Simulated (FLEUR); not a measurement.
# NbRu3 (P-6m2) in FLEUR: further runs

One crystal, NbRu3, is run at these levels: LDA; tasks: band structure, equation of state.

Program: FLEUR MaX-R8.1 (later development tree). These are calculated values, not measurements. Logs are shortened: lines on timing, memory, paths and dates and some standing lists are left out, and cuts for length are marked.

## (1) Starting point

The structure is hexagonal, space group P-6m2 (No. 187). Conventional cell: a = 2.775 Å, b = 2.775 Å, c = 9.013 Å, α = 90.00°, β = 90.00°, γ = 120.00°. Ru (site symmetry 3m) is surrounded by 9 Ru at 2.66 to 2.78 Å and 3 Nb at 2.88 Å. Around Ru (site symmetry -6m2) lie 12 Ru at 2.66 to 2.78 Å. Around Nb (site symmetry -6m2) lie 6 Nb at 2.78 Å and 6 Ru at 2.88 Å.

The cell comes from a database or a generator and needn't be the stable form of this composition.

## (2) Band structure, LDA

The input, inp.xml:

```xml
<?xml version="1.0" encoding="UTF-8" standalone="no"?>
<fleurInput fleurInputVersion="0.39">
   <comment>
      NbRu3                                                                                               
   </comment>
   <calculationSetup>
      <cutoffs Kmax="4.22" Gmax="13.1" GmaxXC="13.1" numbands="0"/>
      <scfLoop itmax="60" minDistance="0.00001" maxIterBroyd="15" imix="Anderson" alpha="0.05" precondParam="0.0" spinf="2.0" sdNocoIR="T"/>
      <coreElectrons ctail="T" frcor="F" kcrel="0" coretail_lmax="0"/>
      <xcFunctional name="vwn" relativisticCorrections="F"/>
      <magnetism jspins="1"/>
      <soc l_soc="F" theta="0.0" phi="0.0" spav="F"/>
      <expertModes spex="0" secvar="F"/>
      <geometryOptimization l_f="F" forcealpha="1.0" forcemix="BFGS" epsdisp="0.00001" epsforce="0.00001"/>
      <ldaU l_linMix="F" mixParam="0.05" spinf="1.0"/>
   </calculationSetup>
   <cell>
      <bzIntegration valenceElectrons="61.0" mode="hist" fermiSmearingEnergy="0.00183747">
         <kPointListSelection listName="default-1"/>
         <!-- k-points included here -->
         <xi:include xmlns:xi="http://www.w3.org/2001/XInclude" href="kpts.xml"> </xi:include>
      </bzIntegration>
      <!-- symmetry operations included here -->
      <xi:include xmlns:xi="http://www.w3.org/2001/XInclude" href="sym.xml"> </xi:include>
[... 40 lines left out ...]
         <lo type="SCLO" l="2" n="4" eDeriv="2"/>
         <lo type="SCLO" l="3" n="4" eDeriv="2"/>
      </species>
   </atomSpecies>
   <atomGroups>
      <atomGroup species="Ruthenium (Ru)">
         <relPos label="                   1">1.000/3.000 -1.000/3.000 .2350940000</relPos>
         <relPos label="                   2">1.000/3.000 -1.000/3.000 -.2350940000</relPos>
         <force calculate="T" relaxXYZ="TTT"/>
      </atomGroup>
      <atomGroup species="Ruthenium (Ru)">
         <relPos label="                   3">.0000000000 .0000000000 .0000000000</relPos>
         <force calculate="T" relaxXYZ="TTT"/>
      </atomGroup>
      <atomGroup species="Niobium (Nb)">
         <relPos label="                   4">.0000000000 .0000000000 1.000/2.000</relPos>
         <force calculate="T" relaxXYZ="TTT"/>
      </atomGroup>
   </atomGroups>
   <output dos="F" band="F" slice="F">
      <checks vchk="F" cdinf="F"/>
      <bandDOS minEnergy="-.5*Htr" maxEnergy="0.5*Htr" sigma="0.015" storeEVData="T"/>
      <vacuumDOS vacdos="F" integ="F" star="F" nstars="0" locx1="0.0" locy1="0.0" locx2="0.0" locy2="0.0" nstm="0" tworkf="0.0"/>
      <unfoldingBand unfoldBand="F" supercellX="1" supercellY="1" supercellZ="1"/>
      <plotting iplot="0" polar="F">
         <plot TwoD="T" vec1="  1.0  0.0  0.0" vec2="  0.0  1.0  0.0" vec3="  0.0  0.0  1.0" zero="  0.0  0.0  0.0" file="plot"/>
      </plotting>
      <chargeDensitySlicing numkpt="0" minEigenval="0.0" maxEigenval="0.0" nnne="0" pallst="F"/>
      <specialOutput eonly="F"/>
      <moessbauerParams electricFieldGradient="T" isomerShift="T" coreHyperfine="T" valenceHyperfine="T"/>
      <magneticCircularDichroism mcd="F" energyLo="-10.0" energyUp="0.0"/>
   </output>
  <!-- We include the file relax.xml here to enable relaxations (see documentation) -->
  <xi:include xmlns:xi="http://www.w3.org/2001/XInclude" href="relax.xml"> <xi:fallback/> </xi:include>
</fleurInput>
```

The input, crystal.txt:

```
NbRu3
&input cartesian=F /
2.7750604702  0.0000000000  0.0000000000
-1.3875302351  2.4032728643  0.0000000000
0.0000000000  0.0000000000  9.0132670000
1.8897261246
1.0 1.0 1.0

4
44 0.3333333333  0.6666666667  0.2350940000
44 0.3333333333  0.6666666667  0.7649060000
44 0.0000000000  0.0000000000  0.0000000000
41 0.0000000000  0.0000000000  0.5000000000

&kpt div1=11 div2=11 div3=3 gamma=T /
```

The input, inp.xml (bands):

```
<?xml version="1.0" encoding="UTF-8" standalone="no"?>
<fleurInput fleurInputVersion="0.39">
   <comment>
      NbRu3                                                                                               
   </comment>
   <calculationSetup>
      <cutoffs Kmax="4.22" Gmax="13.1" GmaxXC="13.1" numbands="0"/>
      <scfLoop itmax="60" minDistance="0.00001" maxIterBroyd="15" imix="Anderson" alpha="0.05" precondParam="0.0" spinf="2.0" sdNocoIR="T"/>
      <coreElectrons ctail="T" frcor="F" kcrel="0" coretail_lmax="0"/>
      <xcFunctional name="vwn" relativisticCorrections="F"/>
      <magnetism jspins="1"/>
      <soc l_soc="F" theta="0.0" phi="0.0" spav="F"/>
      <expertModes spex="0" secvar="F"/>
      <geometryOptimization l_f="F" forcealpha="1.0" forcemix="BFGS" epsdisp="0.00001" epsforce="0.00001"/>
      <ldaU l_linMix="F" mixParam="0.05" spinf="1.0"/>
   </calculationSetup>
   <cell>
      <bzIntegration valenceElectrons="61.0" mode="hist" fermiSmearingEnergy="0.00183747">
         <kPointListSelection listName="path-1"/>
         <!-- k-points included here -->
         <xi:include xmlns:xi="http://www.w3.org/2001/XInclude" href="kpts.xml"> </xi:include>
      </bzIntegration>
      <!-- symmetry operations included here -->
      <xi:include xmlns:xi="http://www.w3.org/2001/XInclude" href="sym.xml"> </xi:include>
      <bulkLattice scale="1.0">
[... 39 lines left out ...]
         <lo type="SCLO" l="2" n="4" eDeriv="2"/>
         <lo type="SCLO" l="3" n="4" eDeriv="2"/>
      </species>
   </atomSpecies>
   <atomGroups>
      <atomGroup species="Ruthenium (Ru)">
         <relPos label="                   1">1.000/3.000 -1.000/3.000 .2350940000</relPos>
         <relPos label="                   2">1.000/3.000 -1.000/3.000 -.2350940000</relPos>
         <force calculate="T" relaxXYZ="TTT"/>
      </atomGroup>
      <atomGroup species="Ruthenium (Ru)">
         <relPos label="                   3">.0000000000 .0000000000 .0000000000</relPos>
         <force calculate="T" relaxXYZ="TTT"/>
      </atomGroup>
      <atomGroup species="Niobium (Nb)">
         <relPos label="                   4">.0000000000 .0000000000 1.000/2.000</relPos>
         <force calculate="T" relaxXYZ="TTT"/>
      </atomGroup>
   </atomGroups>
   <output dos="F" band="T" slice="F">
      <checks vchk="F" cdinf="F"/>
      <bandDOS minEnergy="-.5*Htr" maxEnergy="0.5*Htr" sigma="0.015" storeEVData="T"/>
      <vacuumDOS vacdos="F" integ="F" star="F" nstars="0" locx1="0.0" locy1="0.0" locx2="0.0" locy2="0.0" nstm="0" tworkf="0.0"/>
      <unfoldingBand unfoldBand="F" supercellX="1" supercellY="1" supercellZ="1"/>
      <plotting iplot="0" polar="F">
         <plot TwoD="T" vec1="  1.0  0.0  0.0" vec2="  0.0  1.0  0.0" vec3="  0.0  0.0  1.0" zero="  0.0  0.0  0.0" file="plot"/>
      </plotting>
      <chargeDensitySlicing numkpt="0" minEigenval="0.0" maxEigenval="0.0" nnne="0" pallst="F"/>
      <specialOutput eonly="F"/>
      <moessbauerParams electricFieldGradient="T" isomerShift="T" coreHyperfine="T" valenceHyperfine="T"/>
      <magneticCircularDichroism mcd="F" energyLo="-10.0" energyUp="0.0"/>
   </output>
  <!-- We include the file relax.xml here to enable relaxations (see documentation) -->
  <xi:include xmlns:xi="http://www.w3.org/2001/XInclude" href="relax.xml"> <xi:fallback/> </xi:include>
</fleurInput>
```

Potentials or basis: all-electron, FLAPW.

Run with:

```console
> inpgen -f crystal.txt -profile fastHighL
> # inp.xml edited to the form shown
> fleur_MPI
> fleur_MPI   # second run, on inp.xml (bands)
```

Log:

```text
Welcome to FLEUR        (www.flapw.de)
      MaX-Release 8.1          (www.max-centre.eu)

 ========== k-point set info ==========
 Selected k-point list: default-1
 k-point list type: mesh
 11 x 11 x 3
 Number of k points: 32

 ------------Calculation Setup---------------------------
 Number of MPI-tasks      :            1
 Number of PE/node        :            1
 Number of OMP-threads    :            1
 Most efficient MPI parallelization for:
           1           2           4           8          16          32
 Additional eigenvalue parallelization possible
 Number of basis functions:          679
 Approximate size of matrices (H+S) per k-point:         0.014 GB
 --------------------------------------------------------
 Iteration:     1   Distance:      18.27084785 me/bohr^3
 Iteration:     2   Distance:      15.75780597 me/bohr^3
 Iteration:     3   Distance:       7.51742142 me/bohr^3
 Iteration:     4   Distance:       5.28619002 me/bohr^3
 Iteration:     5   Distance:       4.32761587 me/bohr^3
 Iteration:     6   Distance:       3.96012326 me/bohr^3
 Iteration:     7   Distance:       1.17810863 me/bohr^3
 Iteration:     8   Distance:       0.77226230 me/bohr^3
 Iteration:     9   Distance:       0.47451378 me/bohr^3
 Iteration:    10   Distance:       0.11605754 me/bohr^3
 Iteration:    11   Distance:       0.05299167 me/bohr^3
 Iteration:    12   Distance:       0.01948440 me/bohr^3
 Iteration:    13   Distance:       0.01625230 me/bohr^3
 Iteration:    14   Distance:       0.00219205 me/bohr^3
 Iteration:    15   Distance:       0.00334645 me/bohr^3
 Iteration:    16   Distance:       0.00163990 me/bohr^3
 Iteration:    17   Distance:       0.00103751 me/bohr^3
 Iteration:    18   Distance:       0.00089803 me/bohr^3
 Iteration:    19   Distance:       0.00035103 me/bohr^3
 Iteration:    20   Distance:       0.00009667 me/bohr^3
 Iteration:    21   Distance:       0.00002649 me/bohr^3
 Iteration:    22   Distance:       0.00002490 me/bohr^3
 Iteration:    23   Distance:       0.00000698 me/bohr^3

 ********************************************************************
 Run finished successfully
 Stop message:
   all done
 ********************************************************************
```

Run time: 4.3 min. Hardware: 1 thread of Arm Neoverse V2, shared host; peak memory 0.1 GiB.

What came out:

* Free energy: -473446.0560 eV
* Band gap along the path: none (metal or under the smearing width)
* Valence electrons inside the program's atomic spheres: Ru 14.06, 14.07; Nb 10.92 (radii Ru 2.32, Nb 2.43 bohr)

Levels at the corners of the path, in eV from the Fermi level:
```
point  band 28  band 29  band 30  band 31  band 32  band 33
    Γ    -1.86    -1.51    -0.85    -0.85    -0.15    -0.15
    M    -0.83     0.43     0.65     1.22     1.44     1.65
    K    -1.21    -0.92    -0.49     0.47     1.11     1.58
    Γ    -1.86    -1.51    -0.85    -0.85    -0.15    -0.15
    A    -1.87    -0.84    -0.84    -0.59     0.05     0.26
    L    -0.41     0.95     0.97     1.19     1.52     1.66
    H    -1.17    -0.95    -0.07     0.90     1.13     1.13
    A    -1.87    -0.84    -0.84    -0.59     0.05     0.26
    L    -0.41     0.95     0.97     1.19     1.52     1.66
    M    -0.83     0.43     0.65     1.22     1.44     1.65
    K    -1.21    -0.92    -0.49     0.47     1.11     1.58
    H    -1.17    -0.95    -0.07     0.90     1.13     1.13
```

Core levels (eV from the Fermi level):
```csv
atom,levels
1 Ru,"1s1/2 -21893.5, 2s1/2 -3145.0, 2p1/2 -2907.7, 2p3/2 -2777.0, 3s1/2 -550.3, 3p1/2 -458.2, 3p3/2 -436.0, 3d3/2 -272.3, 3d5/2 -268.0"
2 Ru,"1s1/2 -21893.5, 2s1/2 -3145.0, 2p1/2 -2907.7, 2p3/2 -2777.0, 3s1/2 -550.3, 3p1/2 -458.2, 3p3/2 -436.0, 3d3/2 -272.3, 3d5/2 -268.0"
3 Ru,"1s1/2 -21893.9, 2s1/2 -3145.4, 2p1/2 -2908.0, 2p3/2 -2777.3, 3s1/2 -550.7, 3p1/2 -458.5, 3p3/2 -436.3, 3d3/2 -272.6, 3d5/2 -268.3"
4 Nb,"1s1/2 -18769.0, 2s1/2 -2622.1, 2p1/2 -2407.7, 2p3/2 -2312.1, 3s1/2 -433.5, 3p1/2 -352.8, 3p3/2 -337.3, 3d3/2 -194.1, 3d5/2 -191.2"
```

## (3) Equation of state, LDA, 14.13 Å³/atom (volume scaled by 0.94)

Changes to inp.xml since step 2:

```diff
@@ -6,3 +6,3 @@
    <calculationSetup>
-      <cutoffs Kmax="4.22" Gmax="13.1" GmaxXC="13.1" numbands="0"/>
+      <cutoffs Kmax="4.36" Gmax="13.5" GmaxXC="13.5" numbands="0"/>
       <scfLoop itmax="60" minDistance="0.00001" maxIterBroyd="15" imix="Anderson" alpha="0.05" precondParam="0.0" spinf="2.0" sdNocoIR="T"/>
@@ -24,3 +24,3 @@
       <xi:include xmlns:xi="http://www.w3.org/2001/XInclude" href="sym.xml"> </xi:include>
-      <bulkLattice scale="1.0">
+      <bulkLattice scale="0.9795861087">
          <bravaisMatrix>
@@ -34,3 +34,3 @@
       <species name="Ruthenium (Ru)" element="Ru" atomicNumber="44">
-         <mtSphere radius="2.32" gridPoints="767" logIncrement="0.017"/>
+         <mtSphere radius="2.25" gridPoints="767" logIncrement="0.017"/>
          <atomicCutoffs lmax="9" lnonsphr="9"/>
@@ -51,3 +51,3 @@
       <species name="Niobium (Nb)" element="Nb" atomicNumber="41">
-         <mtSphere radius="2.43" gridPoints="803" logIncrement="0.016"/>
+         <mtSphere radius="2.36" gridPoints="803" logIncrement="0.016"/>
          <atomicCutoffs lmax="10" lnonsphr="10"/>
```

Potentials or basis: all-electron, FLAPW.

Run with:

```console
> inpgen -f crystal.txt -profile fastHighL
> # inp.xml edited to the form shown
> fleur_MPI
```

Log:

```text
Welcome to FLEUR        (www.flapw.de)
      MaX-Release 8.1          (www.max-centre.eu)

 ========== k-point set info ==========
 Selected k-point list: default-1
 k-point list type: mesh
 11 x 11 x 3
 Number of k points: 32

 ------------Calculation Setup---------------------------
 Number of MPI-tasks      :            1
 Number of PE/node        :            1
 Number of OMP-threads    :            1
 Most efficient MPI parallelization for:
           1           2           4           8          16          32
 Additional eigenvalue parallelization possible
 Number of basis functions:          697
 Approximate size of matrices (H+S) per k-point:         0.014 GB
 --------------------------------------------------------
 Iteration:     1   Distance:      18.66082712 me/bohr^3
 Iteration:     2   Distance:      15.92921374 me/bohr^3
 Iteration:     3   Distance:       9.07367553 me/bohr^3
 Iteration:     4   Distance:       5.50282145 me/bohr^3
 Iteration:     5   Distance:       4.37329651 me/bohr^3
 Iteration:     6   Distance:       3.44637508 me/bohr^3
 Iteration:     7   Distance:       1.12453727 me/bohr^3
 Iteration:     8   Distance:       0.78708143 me/bohr^3
 Iteration:     9   Distance:       0.42499953 me/bohr^3
 Iteration:    10   Distance:       0.30449863 me/bohr^3
 Iteration:    11   Distance:       0.04101636 me/bohr^3
 Iteration:    12   Distance:       0.05281579 me/bohr^3
 Iteration:    13   Distance:       0.01431427 me/bohr^3
 Iteration:    14   Distance:       0.00239779 me/bohr^3
 Iteration:    15   Distance:       0.00108981 me/bohr^3
 Iteration:    16   Distance:       0.00098703 me/bohr^3
 Iteration:    17   Distance:       0.00076654 me/bohr^3
 Iteration:    18   Distance:       0.00023970 me/bohr^3
 Iteration:    19   Distance:       0.00018945 me/bohr^3
 Iteration:    20   Distance:       0.00004704 me/bohr^3
 Iteration:    21   Distance:       0.00000947 me/bohr^3

 ********************************************************************
 Run finished successfully
 Stop message:
   all done
 ********************************************************************
```

out.xml (last iteration):

```text
<iteration numberForCurrentRun="   21" overallNumber="   21">
         <energyParameters units="Htr">
            <atomicEP atomType="1" spin="1" branch="5s" branchLowest="-2.02" branchHighest="2.90" value="0.3817891605"/>
            <atomicEP atomType="1" spin="1" branch="5p" branchLowest="-0.87" branchHighest="3.67" value="0.5010658027"/>
            <atomicEP atomType="1" spin="1" branch="4d" branchLowest="-9.30" branchHighest="0.92" value="0.4940338657"/>
            <atomicEP atomType="1" spin="1" branch="4f" branchLowest="-9.99" branchHighest="2.79" value="0.7816315071"/>
[... 179 lines left out ...]
            </atomTypeDependentContributions>
            <tkbTimesEntropy value="0.0009640087"/>
            <freeEnergy value="-17398.8298292338"/>
            <extrapolationTo0K value="-17398.8293472295"/>
         </totalEnergy>
         <densityConvergence units="me/bohr^3">
            <chargeDensity spin="1" distance="0.0000094705"/>
         </densityConvergence>
      </iteration>
```

Wall time 3.6 min (1 thread of Arm Neoverse V2, shared host); peak memory 0.1 GiB.

What came out:

```yaml
Free_energy: -473446.2787 eV
Band_gap_on_the_k_mesh: none (metal or under the smearing width)
Valence_electrons_inside_the_program's_atomic_spheres: Ru 13.89, 13.90; Nb 10.80 (radii Ru 2.25, Nb 2.36 bohr)
```

## (4) Equation of state, LDA, 14.43 Å³/atom (volume scaled by 0.96)

Changes to inp.xml since step 3:

```diff
@@ -24,3 +24,3 @@
       <xi:include xmlns:xi="http://www.w3.org/2001/XInclude" href="sym.xml"> </xi:include>
-      <bulkLattice scale="0.9795861087">
+      <bulkLattice scale="0.9864848297">
          <bravaisMatrix>
```

Run with:

```console
> inpgen -f crystal.txt -profile fastHighL
> # inp.xml edited to the form shown
> fleur_MPI
```

Run time: 4.2 min. Hardware: 1 thread of Arm Neoverse V2, shared host; peak memory 0.1 GiB.

It converged, with:

| Quantity | Value |
| --- | --- |
| Free energy | -473446.2455 eV |
| Band gap on the k mesh | none (metal or under the smearing width) |
| Valence electrons inside the program's atomic spheres | Ru 13.86, 13.87; Nb 10.76 (radii Ru 2.25, Nb 2.36 bohr) |

## (5) Equation of state, LDA, 15.03 Å³/atom

Changes to inp.xml since step 4:

```diff
@@ -24,3 +24,3 @@
       <xi:include xmlns:xi="http://www.w3.org/2001/XInclude" href="sym.xml"> </xi:include>
-      <bulkLattice scale="0.9864848297">
+      <bulkLattice scale="1.0000000000">
          <bravaisMatrix>
```

Run with:

```console
> inpgen -f crystal.txt -profile fastHighL
> # inp.xml edited to the form shown
> fleur_MPI
```

It took 5 min on 1 thread of Arm Neoverse V2, shared host; peak memory 0.1 GiB.

Results (log left out):

```yaml
Free_energy: -473446.0556 eV
Band_gap_on_the_k_mesh: none (metal or under the smearing width)
Valence_electrons_inside_the_program's_atomic_spheres: Ru 13.80, 13.81; Nb 10.69 (radii Ru 2.25, Nb 2.36 bohr)
```

## (6) Equation of state, LDA, 15.63 Å³/atom (volume scaled by 1.04)

Changes to inp.xml since step 5:

```diff
@@ -24,3 +24,3 @@
       <xi:include xmlns:xi="http://www.w3.org/2001/XInclude" href="sym.xml"> </xi:include>
-      <bulkLattice scale="1.0000000000">
+      <bulkLattice scale="1.0131594038">
          <bravaisMatrix>
```

Potentials or basis: all-electron, FLAPW.

Run with:

```console
> inpgen -f crystal.txt -profile fastHighL
> # inp.xml edited to the form shown
> fleur_MPI
```

Run time: 5.3 min. Hardware: 1 thread of Arm Neoverse V2, shared host; peak memory 0.11 GiB.

The run converged. Its results:

```yaml
Free_energy: -473445.7306 eV
Band_gap_on_the_k_mesh: none (metal or under the smearing width)
Valence_electrons_inside_the_program's_atomic_spheres: Ru 13.75; Nb 10.63 (radii Ru 2.25, Nb 2.36 bohr)
```

## (7) Equation of state, LDA, 15.93 Å³/atom (volume scaled by 1.06)

Changes to inp.xml since step 6:

```diff
@@ -24,3 +24,3 @@
       <xi:include xmlns:xi="http://www.w3.org/2001/XInclude" href="sym.xml"> </xi:include>
-      <bulkLattice scale="1.0131594038">
+      <bulkLattice scale="1.0196128224">
          <bravaisMatrix>
```

Run with:

```console
> inpgen -f crystal.txt -profile fastHighL
> # inp.xml edited to the form shown
> fleur_MPI
```

Run time: 5.3 min. Hardware: 1 thread of Arm Neoverse V2, shared host; peak memory 0.11 GiB.

The run converged. Its results:

```yaml
Free_energy: -473445.5271 eV
Band_gap_on_the_k_mesh: none (metal or under the smearing width)
Valence_electrons_inside_the_program's_atomic_spheres: Ru 13.73; Nb 10.60 (radii Ru 2.25, Nb 2.36 bohr)
```

## (8) Equation of state, LDA

Potentials or basis: all-electron, FLAPW.

No new run: the results of the series are fitted here.

Results:

```yaml
Equilibrium_volume: "14.07 Å³/atom (rough: see the caveat)"
Bulk_modulus_at_fixed_shape_and_positions: 309 GPa (rough)
```

Energy against volume, from the lowest point:
| volume (Å³/atom) | energy (meV/atom) |
| --- | --- |
| 14.126 | 0.00 |
| 14.427 | 8.29 |
| 15.028 | 55.77 |
| 15.629 | 137.02 |
| 15.930 | 187.90 |

Caveat: the minimum lies near or beyond the end of the volumes run; the cell was scaled at fixed shape and fractional positions, which overstates the stiffness of a crystal with free parameters, most of all of layers and chains.
